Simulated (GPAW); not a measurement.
Ir:

```
CELL_PARAMETERS angstrom
2.75138 0.00000 0.00000
-1.37569 2.38276 0.00000
0.00000 0.00000 4.46229
ATOMIC_POSITIONS crystal
Ir 0.33333 0.66667 0.25000
Ir 0.66667 0.33333 0.75000
```

This isn't the form of Ir at room conditions, which is fcc.

* Program: GPAW 26.7.0
* Task: relaxation of cell and atoms
* Functional: PBEsol
* Potentials or basis: PAW data sets generated in the run's folder for this functional
* Cutoff: 600 eV
* Basis: pw
* k mesh: 8 × 8 × 5
* Occupations: fermi-dirac, width 0.05 eV
* Spin: no spin polarisation

At the start: pressure -12.6 GPa; volume 14.63 Å³/atom.

**Question.** How do energy, volume and symmetry change on relaxing?

**Answer.** Over 6 steps the energy falls by 21.4 meV/atom and the volume is 14.11 Å³/atom (-3.6 %); space group P6_3/mmc (No. 194, to 0.05 Å).

The path:
```
step  energy change (eV)  largest force (eV/Å)  pressure (GPa)  volume (Å³)
   1              0.0000                0.0000          -12.61        29.25
   2             -0.0380                0.0000           -4.35        28.54
   3             -0.0426                0.0000            0.29        28.18
   4             -0.0427                0.0000            0.03        28.20
   5             -0.0427                0.0000           -0.11        28.21
   6             -0.0428                0.0000           -0.06        28.21
```

Final structure:
```cif
data_structure
_symmetry_space_group_name_H-M 'P 1'
_symmetry_Int_Tables_number 1
_cell_length_a 2.7221
_cell_length_b 2.7221
_cell_length_c 4.3963
_cell_angle_alpha 90.000
_cell_angle_beta 90.000
_cell_angle_gamma 120.000
_cell_volume 28.21
loop_
_atom_site_label
_atom_site_type_symbol
_atom_site_fract_x
_atom_site_fract_y
_atom_site_fract_z
_atom_site_occupancy
Ir1 Ir 0.33333 0.66667 0.25000 1
Ir2 Ir 0.66667 0.33333 0.75000 1
```

Caveat: the real-space grid changes only in steps as the cell moves.

Timing: the PBEsol cell relaxation behind this (2 atoms in its input) needed 56 s of wall time on one thread of AMD EPYC 7R43 (Zen 3). The host was shared, so the time is rough.
